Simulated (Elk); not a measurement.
Na K-edge absorption of NaScSe$_{2}$

```
Na Sc Se
1.0
     1.95955    1.13135    6.90267
    -1.95955    1.13135    6.90267
     0.00000   -2.26269    6.90267
Na Sc Se
1 1 2
Direct
  0.00000 0.00000 0.00000
  0.50000 0.50000 0.50000
  0.23958 0.23958 0.23958
  0.76042 0.76042 0.76042
```

Atom numbers follow the list: Na1, Sc2, Se3, Se4.

The cell is COD entry 7062019, as deposited and not checked against the literature; nothing was relaxed.

The calculation used Elk 11.2.3 with local patches, DFT, PBE, all-electron APW+lo, Dirac cores, scalar-relativistic bands.

Settings: a Γ-centred 7×7×7 k mesh, Fermi–Dirac smearing of 0.272 eV, R·Kmax = 8 on the mean sphere radius, lmax = 10, no spin polarisation; Elk's stock basis has no local orbital for empty d or f shells, so empty levels can lie too high; no run of a second program bears this one out, and levels, gaps and moments can depend on Elk's basis and start.

The Na 1s shell is put among the bands by a local orbital, and Im ε is summed over dipole transitions between independent particles: no core hole and no many-body shifts, Lorentzian width 0.27 eV, then smoothed by a Gaussian of σ = 0.45 eV. The mean is that of the xx, yy and zz components. Energies count from the threshold (the core level to the lowest empty state), 1029 eV on the Kohn–Sham scale; measured edges lie higher. Heights depend on the basis. Peak positions grow less certain, by 1 to 2 eV, past some 12 eV over an onset, and fine ripples come from the finite k mesh.

Task: Where do the distinct peaks (prominence of 5 units or more within the range shown) of the orientation-averaged spectrum lie (height, with the largest as 100)?

Result: 8.7 eV (88), 12.7 eV (100), 15.4 eV (87).

Task: Tabulate the spectrum, scaled to 100 at the maximum of the mean.

Result: 
| E − threshold (eV) | mean | E ∥ x | E ∥ y | E ∥ z |
| --- | --- | --- | --- | --- |
| -1.4 | 2 | 2 | 2 | 2 |
| -0.5 | 2 | 2 | 2 | 2 |
| 0.5 | 5 | 5 | 5 | 4 |
| 1.4 | 11 | 11 | 11 | 12 |
| 2.4 | 24 | 23 | 23 | 26 |
| 3.3 | 26 | 28 | 28 | 21 |
| 4.3 | 50 | 56 | 56 | 38 |
| 5.2 | 61 | 64 | 64 | 54 |
| 6.2 | 75 | 71 | 71 | 85 |
| 7.1 | 82 | 80 | 80 | 88 |
| 8.1 | 83 | 81 | 81 | 87 |
| 9.0 | 87 | 86 | 86 | 89 |
| 10.0 | 80 | 77 | 77 | 86 |
| 10.9 | 85 | 84 | 84 | 87 |
| 11.9 | 93 | 97 | 97 | 84 |
| 12.9 | 99 | 100 | 100 | 98 |
| 13.8 | 83 | 85 | 85 | 80 |
| 14.8 | 82 | 83 | 83 | 79 |
| 15.7 | 85 | 92 | 92 | 73 |
| 16.7 | 69 | 70 | 70 | 65 |
| 17.6 | 77 | 72 | 72 | 88 |

The Elk run behind this (4 atoms in its input) took 3.4 min (wall time) on one thread of Arm Neoverse V2. The command was `OMP_NUM_THREADS=1 elk`. The host was shared with other jobs, which can slow a run.
